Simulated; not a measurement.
BaO: the effect of functional

Crystal: BaO.

```
Ba O
1.0
     0.00000    2.73154    2.73154
     2.73154    0.00000    2.73154
     2.73154    2.73154    0.00000
Ba O
1 1
Direct
  0.00000 0.00000 0.00000
  0.50000 0.50000 0.50000
```

The cell isn't the ideal one: volume scaled by 0.98.

Alike in all runs:

| Property | Result |
| --- | --- |
| Program | unnamed code |
| Task | single point |
| Potentials or basis | all-electron LAPW, scalar-relativistic |
| Cutoff | 201 eV (chosen from the basis error) |
| Basis error allowed | 0.001 eV/atom |
| k mesh | 8 × 8 × 8 |
| Occupations | fermi-dirac, width 0.05 eV |
| Spin | no spin polarisation |

Question: One run gave: gap on the mesh 1.78 eV; pressure 1.2 GPa. Which functional did it use?
A. PBEsol
B. r2SCAN
C. LDA

Answer: A.

```tsv
functional	gap on the mesh (eV)	pressure (GPa)
LDA	1.75	-1.3
PBEsol	1.78	1.2
r2SCAN	2.22	3.7
```

Caveats: spin-orbit coupling is left out, which moves the levels of the heavy elements.

A k mesh can miss the band edges.

Runs at the PBE level aren't shown here.

Wall-clock times with 2 atoms in the input: PBEsol single point, 3.2 s; LDA single point, 3.7 s; r2SCAN single point, 5.5 s. They ran on one thread of Intel Xeon 6975P-C (Granite Rapids). Each time covers all that its run computed. The hosts were shared with other jobs. The program was a development build.
